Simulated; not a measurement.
# BaTe: a single-point run

Aim: a sound single-point run of BaTe. The structure is shown as the input types it.

Method: density functional or hybrid calculation with the settings of its input, plane waves (as first typed).

3 further runs of the same task are left out: 3 that didn't finish.

### 1 The starting structure

The structure is cubic, space group Fm-3m (No. 225). The conventional cell has a = 7.065 Å, b = 7.065 Å, c = 7.065 Å, α = 90.00°, β = 90.00°, γ = 90.00°. Ba (site symmetry m-3m) has 6 Te at 3.53 Å as nearest neighbours. Te (site symmetry m-3m) has 6 Ba at 3.53 Å as nearest neighbours.

As a file:

```
CELL_PARAMETERS angstrom
0.00000 3.53238 3.53238
3.53238 0.00000 3.53238
3.53238 3.53238 0.00000
ATOMIC_POSITIONS crystal
Ba 0.00000 0.00000 0.00000
Te 0.50000 0.50000 0.50000
```

### 2 Running it

Input file input.yaml:

```yaml
crystal:
  lattice:
    - [0.0, 3.532379313, 3.532379313]
    - [3.532379313, 0.0, 3.532379313]
    - [3.532379313, 3.532379313, 0.0]
  atoms:
    - { symbol: Ba, position: [0.0, 0.0, 0.0] }
    - { symbol: Te, position: [0.5, 0.5, 0.5] }
kpoints:
  mp_grid: { grid: [4, 4, 4] }
hamiltonian:
  xc: hse06
scf:
  occupations: { method: fixed }
  n_extra_bands: 4
  max_iter: 66
output:
  forces: true
  stress: true
  eigenvalues: true
basis:
  ecutrho_ratio: 1
```

The run is started by

```console
dft run input.yaml --threads 4 --pin off --max-ram 3686MiB --backend cpu --events-out ev --progress --plain --runs-dir out
```

Q: Will this input give a usable result? If not, why, and what should change?

The program finished normally, with warnings (cutoff below recommended, stress exchange threshold loose, stress scf threshold loose). Its log warns: «basis.ecutrho_ratio = 1 (ecutrho = 420 eV) is below the records' recommended 1680 eV»

The suspect setting: basis.ecutrho_ratio is 1. The grid or cutoff for the density and potential is too coarse for the wavefunction basis: a density holds Fourier components up to twice the waves' wavevector.

To check: delete basis.ecutrho_ratio (the default then holds).

Run times: of two timed runs behind this (inputs of 2 atoms), the shorter needed 9.3 s of wall time and the longer 11 s, on 4 threads (processor not recorded). Of these: HSE06 single point, 11 s. The program was a development build.
